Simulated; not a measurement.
Runs of the program on SiO2. The structure is tetragonal, space group I-42d (No. 122). Conventional cell: a = 4.955 Å, b = 4.955 Å, c = 7.311 Å, α = 90.00°, β = 90.00°, γ = 90.00°. Si (site symmetry -4) is surrounded by 4 O at 1.61 Å. O (site symmetry 2) is surrounded by 2 Si at 1.61 Å. The cell comes from a database or a generator and needn't be the stable form of this composition.

```csv
level,cutoff (eV),gap on the mesh (eV),pressure (GPa),relaxed volume (Å³/atom),largest force (eV/Å)
BLYP,420,5.62,0.0,16.11,-
r2SCAN,500,(b),0.0,14.96,0.01
revPBE,420,5.82,0.0,15.91,-
PBE,420,5.74,0.0,15.52,-
LDA,420,5.75,0.0,(c),0.01
PBEsol,420,5.82,0.0,15.17,-
RPBE,420,5.76,0.0,(a),-
```

Alike in all rows: task relaxation of cell and atoms; potentials or basis built-in PAW; no spin polarisation; cell relaxed; k mesh 8 × 8 × 8; smearing fermi-dirac 0.05 eV.

**Question.** Fill in the values left out.

**Answer.** (a) 15.93; (b) 6.55; (c) 14.80.

Caveats: the plane-wave basis is chosen anew once the cell has moved, so the energies of steps on either side of that aren't comparable; the PAW data sets come from PBE, with cores solved anew for the run's functional, which leaves a small shift of forces and pressure (some runs).

A k mesh can miss the band edges.

Wall times with 6 atoms in the input: LDA cell relaxation, 40 s; PBEsol cell relaxation, 40 s; r2SCAN cell relaxation, 42 s; PBE cell relaxation, 54 s; RPBE cell relaxation, 65 s; revPBE cell relaxation, 70 s; BLYP cell relaxation, 82 s. They ran on 2 threads of Arm Neoverse V1. Each time covers all that its run computed. The hosts were shared, and the program was a development build.
